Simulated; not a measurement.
# GeSe2: tests of the settings

An exercise on one series of results from a longer session: the logs are not shown, and one member is left open.

Program: an electronic-structure code. Level of theory: DFT PBE, scalar-relativistic, plane waves, PAW. These are calculated values, not measurements.

1 further run of the same task is left out (set aside as unsound or not needed).

### Starting point

The structure is tetragonal, space group I-42d (No. 122). Conventional cell: a = 5.937 Å, b = 5.937 Å, c = 9.571 Å, α = 90.00°, β = 90.00°, γ = 90.00°. Ge (site symmetry -4) has 4 Se at 2.37 Å as nearest neighbours. Se (site symmetry 2) has 2 Ge at 2.37 Å as nearest neighbours.

As a file:

```cif
data_structure
_symmetry_space_group_name_H-M 'P 1'
_symmetry_Int_Tables_number 1
_cell_length_a 6.3659
_cell_length_b 6.3659
_cell_length_c 6.3659
_cell_angle_alpha 124.413
_cell_angle_beta 124.413
_cell_angle_gamma 82.513
_cell_volume 168.66
loop_
_atom_site_label
_atom_site_type_symbol
_atom_site_fract_x
_atom_site_fract_y
_atom_site_fract_z
_atom_site_occupancy
Ge1 Ge 0.75000 0.25000 0.50000 1
Ge2 Ge 0.00000 0.00000 0.00000 1
Se1 Se 0.63704 0.62500 0.51204 1
Se2 Se 0.37500 0.88704 0.01204 1
Se3 Se 0.87500 0.36296 0.98796 1
Se4 Se 0.11296 0.12500 0.48796 1
```

The structure comes from the Materials Project (structure only); it is used as listed.

### The base run, which the others are set against

input.yaml

```yaml
crystal:
  lattice:
    - [-2.9683150457, 2.9683150457, 4.7856540259]
    - [2.9683150457, -2.9683150457, 4.7856540259]
    - [2.9683150457, 2.9683150457, -4.7856540259]
  atoms:
    - { symbol: Ge, position: [0.75, 0.25, 0.5] }
    - { symbol: Ge, position: [0.0, 0.0, 0.0] }
    - { symbol: Se, position: [0.63704322, 0.625, 0.51204322] }
    - { symbol: Se, position: [0.375, 0.88704322, 0.01204322] }
    - { symbol: Se, position: [0.875, 0.36295678, 0.98795678] }
    - { symbol: Se, position: [0.11295678, 0.125, 0.48795678] }
basis:
  ecutwfc: 420
kpoints:
  mp_grid: { grid: [6, 6, 6] }
hamiltonian:
  xc: pbe
scf:
  occupations: { method: gaussian, width: 0.02 }
output:
  forces: true
  stress: true
  eigenvalues: true
  populations: true
  write_density: true
  write_potential: true
  elf: true
  volumetric_format: npy
```

Its results, from an earlier run: -5077.9646 eV/atom at zero smearing, pressure 2.07 GPa, largest force 0.293 eV/Å, gap on the mesh 1.66 eV, in 7 SCF cycles and 33 s.

The first run:

input.yaml

```yaml
crystal:
  lattice:
    - [-2.9683150457, 2.9683150457, 4.7856540259]
    - [2.9683150457, -2.9683150457, 4.7856540259]
    - [2.9683150457, 2.9683150457, -4.7856540259]
  atoms:
    - { symbol: Ge, position: [0.75, 0.25, 0.5] }
    - { symbol: Ge, position: [0.0, 0.0, 0.0] }
    - { symbol: Se, position: [0.63704322, 0.625, 0.51204322] }
    - { symbol: Se, position: [0.375, 0.88704322, 0.01204322] }
    - { symbol: Se, position: [0.875, 0.36295678, 0.98795678] }
    - { symbol: Se, position: [0.11295678, 0.125, 0.48795678] }
basis:
  ecutwfc: 150
kpoints:
  mp_grid: { grid: [6, 6, 6] }
hamiltonian:
  xc: pbe
scf:
  occupations: { method: gaussian, width: 0.02 }
output:
  forces: true
  stress: true
  eigenvalues: true
```

On the command line:

```bash
$ dft run input.yaml --threads 1 --pin off --max-ram 2560MiB --backend cpu --events-out ev --progress --plain --runs-dir out
```

Among the steps run: Plane-wave cutoff set to 150 eV; Plane-wave cutoff set to 200 eV; Plane-wave cutoff set to 250 eV; Plane-wave cutoff set to 300 eV; Plane-wave cutoff set to 350 eV; Plane-wave cutoff set to 380 eV; Plane-wave cutoff: 460 eV; Plane-wave cutoff set to 520 eV; Plane-wave cutoff set to 600 eV; Plane-wave cutoff: 700 eV; Plane-wave cutoff set to 850 eV.

One of the session's tables, all rows but one given; the rest of the session is left out.

```
cutoff (eV)  ΔE (meV/atom)  pressure (GPa)  largest change of a force component (eV/Å)  gap on the mesh (eV)
        150          25921          -15.92                                       1.649                 1.311
        200           4845            0.30                                       0.232                 1.594
        250            688            2.57                                       0.093                 1.655
        300           62.0            2.04                                       0.002                 1.664
        350           4.31            2.07                                       0.001                 1.664
        380           1.47            2.07                                       0.001                 1.663
        420           0.85            2.07                                       0.000                 1.663
        460           0.49            2.06                                       0.000                 1.664
        520              ?               ?                                           ?                     ?
        600           0.09            2.06                                       0.000                 1.664
        700           0.05            2.06                                       0.000                 1.664
        850           0.00            2.06                                       0.000                 1.664
```

Estimate the missing values for cutoff (eV) = 520.

Worked estimate for «ΔE (meV/atom)». A straight line through the neighbours (460, 0.49) and (600, 0.09) gives 0.49 + (0.09 − 0.49) × (520 − 460) / (600 − 460) = 0.32; a parabola fitted to 4 rows on both sides gives 0.27.

As computed: ΔE (meV/atom): 0.19; pressure (GPa): 2.06; largest change of a force component (eV/Å): 0.000; gap on the mesh (eV): 1.664. In «ΔE (meV/atom)» the line misses by +0.13 and the parabola by +0.08.

Caveats from the session: Warnings in the runs' records: cutoff below recommended.

Time and hardware: 12 of the runs behind this (PBE single point; inputs of 6 atoms) needed 8.3 to 62 s of wall time each (median 23 s), on one thread of Intel Xeon Platinum 8259CL (Skylake/Cascade Lake). The hosts were shared with other jobs. The program was a development build.
